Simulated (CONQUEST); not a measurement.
# SnPt under changes of volume

One of the cells (19.814 Å³/atom); the others are scaled copies at fixed shape and fractional positions:

```
CELL_PARAMETERS angstrom
4.10140 0.00000 0.00000
0.00000 5.44050 0.00000
0.00000 0.00000 7.10383
ATOMIC_POSITIONS crystal
Pt 0.00000 0.50000 0.00000
Pt 0.50000 0.50000 0.50000
Pt 0.00000 0.00000 0.00000
Pt 0.50000 0.00000 0.50000
Sn 0.00000 0.75000 0.33333
Sn 0.50000 0.75000 0.83333
Sn 0.00000 0.25000 0.66667
Sn 0.50000 0.25000 0.16667
```

| Property | Result |
| --- | --- |
| Program | CONQUEST 1.3 |
| Functional | PBEsol |
| Potentials or basis | PseudoDojo NC PBEsol, DZP, grid of 40 × 60 × 72 points |
| k mesh | 6 × 4 × 3 |
| Occupations | fermi-dirac, width 0.05 eV |
| Spin | no spin polarisation |

```tsv
volume (Å³/atom)	energy over the lowest point (meV/atom)	pressure (GPa)	largest force (eV/Å)
18.625	80.99	16.6	0.037
19.022	45.87	11.9	0.030
19.418	21.45	7.9	0.021
19.814	?	?	?
20.210	0.00	0.9	0.010
20.607	1.20	-1.8	0.003
21.003	8.72	-4.3	0.004
```

Task: What does the run at 19.814 Å³/atom give?

Result: Energy over the lowest point 6.43 meV/atom; pressure 4.3 GPa; largest force 0.018 eV/Å.

Worked out: A Birch-Murnaghan fit of order 3 (a polynomial in V^(-2/3)) to the other rows has its minimum at 20.35 Å³/atom with B0 = V·E''(V) = 149 GPa and B' = 5.1 at fixed shape and positions, which overstates the stiffness. It gives 6.56 meV/atom at 19.814 Å³/atom, against the run's 6.43, and -dE/dV = 4.3 GPa, against 4.3.

Energies are extrapolated to zero smearing.

Caveats: the basis of atomic orbitals isn't converged, which shifts pressures, moduli and gaps.

Cost: 7 timed runs behind this (PBEsol equation of state) took 1.8 to 2.1 min of wall time each (median 1.9 min), on one thread of Intel Xeon Platinum 8488C (Sapphire Rapids). Launch command: `OMP_NUM_THREADS=1 Conquest`. The hosts were shared with other jobs, which can slow a run.
